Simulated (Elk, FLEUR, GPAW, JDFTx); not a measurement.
## Fitting the LDA energy curve of Au

```
Au
1.0
     0.00000    2.03500    2.03500
     2.03500    0.00000    2.03500
     2.03500    2.03500    0.00000
Au
1
Cartesian
  0.0000 0.0000 0.0000
```

The cell was scaled at fixed shape and fractions and run with Elk, all-electron APW+lo, large basis; LDA, k mesh 11 × 11 × 11 on the cell of 1 atom, fermi-dirac occupations of 0.05 eV, no spin polarisation, no spin-orbit coupling. Energies are those that the program minimises, any entropy of the smearing included. For a metal such a mesh isn't converged to the digits shown.

```csv
V (Å³/atom),energy over the lowest row (meV/atom)
15.8435,21.49
16.1806,5.87
16.5177,0.00
16.8548,2.53
17.1919,12.59
17.5290,?
17.8661,51.42
```

Task: Fit the third-order Birch-Murnaghan form, give V0, B0 and B′, and predict the energy left open.

Result: With y = (V0/V)^(2/3), E = E0 + (9 V0 B0/16) [(y - 1)³ B′ + (y - 1)² (6 - 4y)]. Least squares through the rows shown give V0 = 16.5773 Å³/atom, E0 = -0.16 meV, B0 = 193.7 GPa (1 eV/Å³ = 160.218 GPa) and B′ = 5.45, with a largest miss of 0.03 meV. At V = 17.5290 the form with these constants gives 29.13 meV; the run gave 29.12 meV an atom. Other set-ups at this level, from all their volumes (Å³/atom, GPa): FLEUR, all-electron, FLAPW: V0 16.576, B0 194.7; GPAW, the program's PAW data sets (release 1.2.1) made for this functional: V0 16.889, B0 192.3; GPAW, PAW data sets generated for this functional: V0 16.889, B0 192.3; JDFTx, PseudoDojo-SR-LDA-0.4.1-standard with smoothed tails: V0 16.540, B0 195.9. Measured volume: 16.95 Å³/atom at 298 K (arxiv:1805.06931), so the fit lies -2.2 % from it. Measured modulus: 167 GPa (pmc:11102561, doi:10.1038/s41598-024-61861-2), so the fit lies +16.0 % from it. The runs are for a static lattice.

Wall times, where recorded: LDA equation of state in GPAW (2 runs), 70 to 75 s each on one thread of Arm Neoverse V1. Each time covers all that its run computed. The hosts were shared, so the times are rough.
